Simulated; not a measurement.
Zn2SeS under changes of volume

One of the cells (21.098 Å³/atom); the others are scaled copies at fixed shape and fractional positions:

```
Se Zn S
1.0
     3.90929    0.00000    0.00000
     0.00000    3.90929    0.00000
     0.00000    0.00000    5.52212
Se Zn S
1 2 1
Direct
  0.00000 0.00000 0.50000
  0.00000 0.50000 0.23694
  0.50000 0.00000 0.76306
  0.50000 0.50000 0.00000
```

The cell comes from a database or a generator and needn't be the stable form of this composition.

* Program: an electronic-structure code
* Functional: r2SCAN
* Potentials or basis: built-in PAW
* Cutoff: 500 eV (not typed: the program's choice for these potentials)
* k mesh: 7 × 7 × 5
* Occupations: fermi-dirac, width 0.05 eV
* Spin: no spin polarisation

```tsv
volume (Å³/atom)	energy over the lowest point (meV/atom)	pressure (GPa)	gap on the mesh (eV)	largest force (eV/Å)
19.832	19.12	5.1	2.42	0.028
20.254	8.22	3.2	2.34	0.015
20.676	2.01	1.5	2.25	0.003
21.098	0.00	0.0	2.17	0.007
21.520	?	?	?	?
21.942	6.94	-2.6	2.00	0.025
22.364	15.15	-3.7	1.92	0.033
```

Question: What does the run at 21.520 Å³/atom give?

Answer: Energy over the lowest point 1.77 meV/atom; pressure -1.3 GPa; gap on the mesh 2.08 eV; largest force 0.017 eV/Å.

Worked out: A Birch-Murnaghan fit of order 3 (a polynomial in V^(-2/3)) to the other rows has its minimum at 21.10 Å³/atom with B0 = V·E''(V) = 72 GPa and B' = 4.4 at fixed shape and positions, which overstates the stiffness. It gives 1.77 meV/atom at 21.520 Å³/atom, against the run's 1.77, and -dE/dV = -1.3 GPa, against -1.3. A straight line through the other rows of the gap, of slope -4.19 eV per unit of ln V (its deformation potential), gives 2.08 eV, against the run's 2.08.

Energies are extrapolated to zero smearing.

Caveats: odd divisions of the mesh miss points on the zone boundary, where band edges often lie, so the gap on the mesh can be too wide; the PAW data sets come from PBE, with cores solved anew for the run's functional, which leaves a small shift of forces and pressure.

Spin-orbit coupling on Se is left out.

Run times: 7 timed runs behind this (r2SCAN single point; inputs of 4 atoms) took 9.1 to 14 s of wall time each (median 11 s), on 2 threads of Arm Neoverse V1. Launch command: `dft run input.yaml --threads 2 --pin off --max-ram 5632MiB --backend cpu --events-out ev --progress --plain --runs-dir out`. The hosts were shared, so the times are rough. The program was a development build.
